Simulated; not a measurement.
## Run, Al₂Se₃

The input, for the program (plane waves, PAW):

```yaml
crystal:
  lattice:
    - [0.0, 6.780922, 0.0]
    - [5.884188, -3.390461, 0.0]
    - [3.809629, 0.0, -6.315306]
  atoms:
    - { symbol: Se, position: [0.75, 0.3334, 0.0] }
    - { symbol: Se, position: [0.5834, 0.3334, 0.5] }
    - { symbol: Se, position: [0.0833, 0.0, 0.0] }
    - { symbol: Se, position: [0.9167, 0.0, 0.5] }
    - { symbol: Se, position: [0.4166, 0.6666, 0.0] }
    - { symbol: Se, position: [0.25, 0.6666, 0.5] }
    - { symbol: Al, position: [0.4583, 0.0832, 0.875] }
    - { symbol: Al, position: [0.6249, 0.0832, 0.375] }
    - { symbol: Al, position: [0.125, 0.4166, 0.875] }
    - { symbol: Al, position: [0.2916, 0.4166, 0.375] }
  symmetry: { tolerance: 0.0003 }
kpoints:
  mp_grid: { grid: [5, 5, 4], shift: [0, 0, 0] }
  band_path:
    path:
      - [0.0, 0.0, 0.0]
      - [0.72640994, -0.36320497, 0.0]
      - [0.27359006, 0.36320497, 0.0]
      - [0.0, 0.5, 0.0]
      - [0.0, 0.0, 0.0]
      - [0.0, 0.5, 0.5]
      - [0.46019573, 0.26990213, 0.5]
      - [0.53980427, -0.26990213, 0.5]
      - [0.0, 0.0, 0.5]
      - [0.0, 0.0, 0.0]
      - [0.5, 0.0, 0.5]
    npoints: 6
magnetization:
  spin_polarized: false
scf:
  occupations: { method: fermi_dirac }
  lower_state_search: "off"
  max_iter: 200
hamiltonian:
  pseudopotentials: { kind: paw }
  xc: pbe
basis:
  ecutwfc: 420
  fft_grid_basis: typed
output:
  forces: true
  stress: true
  eigenvalues: true
  bader: true
  populations: true
  elf: true
  write_potential: true
  volumetric_format: npy
  dos:
    e_range: [-12, 8]
    de: 0.05
    projected: { site_lists: { Al: [Al], Se: [Se] } }
checkpoint:
  read: saved_state
```

The run starts from an earlier solution of this cell. 

Parts of the output:

```
Free energy (F): -34972.4382 eV
Harris-Foulkes:  -34972.4382 eV  (|F-HF|=2.47e-10)
Internal energy: -34972.4380 eV  (E = F + TS)
E sigma→0 (E₀):  -34972.4381 eV
Entropy (-TS):   -0.0001 eV (-0.015 meV/atom)
Fermi energy:    6.8967 eV
--- Forces (eV/Å), atoms counted from 1 ---
  atom   1  Se     0.4141    -0.4276     0.6923
  atom   2  Se     0.4141     0.4276     0.6923
  atom   3  Se     0.3912     0.2565     0.1783
  atom   4  Se     0.3912    -0.2565     0.1783
  atom   5  Se     0.4010     0.5652     0.5260
  atom   6  Se     0.4010    -0.5652     0.5260
  atom   7  Al    -0.1335    -1.2178    -0.6075
  atom   8  Al    -0.1335     1.2178    -0.6075
  atom   9  Al    -1.0729     0.8503    -0.7892
  atom  10  Al    -1.0729    -0.8503    -0.7892
--- Stress (GPa, compression-positive) ---
        2.1968       0.0000      -0.4343
        0.0000       0.8103       0.0000
       -0.4343       0.0000       4.5667
  P = ⅓ Tr σ = 2.5246 GPa (25.246 kbar)
--- Löwdin populations: 10 sites ---
  site symbol       q [e]
     0     Se     16.2209
     1     Se     16.2209
     2     Se     16.3831
     3     Se     16.3831
     4     Se     16.2244
     5     Se     16.2244
     6     Al      2.4785
     7     Al      2.4785
     8     Al      2.4588
     9     Al      2.4588
  spilling = 0.0043 (of n_electrons = 108.0000)
--- Bader charges: 10 sites ---
  site symbol  charge [e]  shift [e]
     0     Se     -1.4679     0.0003
     1     Se     -1.4679     0.0003
     2     Se     -1.3345     0.0003
     3     Se     -1.3345     0.0003
     4     Se     -1.4733     0.0003
     5     Se     -1.4733     0.0003
     6     Al      2.1358     0.0004
     7     Al      2.1358     0.0004
     8     Al      2.1399     0.0004
     9     Al      2.1399     0.0004
```

Origin: a database entry at a rescaled volume. Caveats: atoms or cell far from equilibrium.

Timing: the run behind this (10 atoms in its input) needed 2.1 min of wall time on one thread (processor not recorded). The program was a development build.
